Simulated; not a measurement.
# Spin–orbit splittings in SrHg

```
CELL_PARAMETERS angstrom
3.95500 0.00000 0.00000
0.00000 3.95500 0.00000
0.00000 0.00000 3.95500
ATOMIC_POSITIONS crystal
Sr 0.50000 0.50000 0.50000
Hg 0.00000 0.00000 0.00000
```

Atoms are numbered in the order listed.

The cell is COD entry 1523313, as deposited and not checked against the literature; nothing was relaxed.

Levels of theory: DFT, PBE, all-electron LAPW, scalar-relativistic; DFT, PBE, all-electron LAPW, Dirac equation with spin-orbit coupling.

Numerical set-up: a Γ-centred 8×8×8 k mesh, Fermi–Dirac smearing of 0.08 eV, basis error target 1 meV/atom, no spin polarisation.

Levels between -4 and 3 eV, each run counted from its own valence-band top where it has a gap, else its Fermi level. Scalar levels are listed once for both spins; with the coupling every spinor state is counted. Levels near the edges of the range can cross them.

Task: At X (0.000, 0.500, 0.000) the scalar-relativistic levels are -2.50, 1.66, 2.22 (×2). What are they with spin–orbit coupling?

Result: -2.53 (×2), 1.66 (×2), 1.98 (×2), 2.39 (×2).

Task: At M (0.500, 0.500, 0.000) the scalar-relativistic levels are -0.02 (×2), 1.53. What are they with spin–orbit coupling?

Result: -0.32 (×2), 0.17 (×2), 1.55 (×2).

Cost: of two timed runs behind this (inputs of 2 atoms), the shorter took 11 s of wall time and the longer 88 s, on one thread (processor not recorded). Launch command of the longer: `dft run input.yaml --threads 1 --pin off --max-ram 2048MiB --backend cpu --events-out ev --progress --plain --runs-dir out`. The program was a development build.
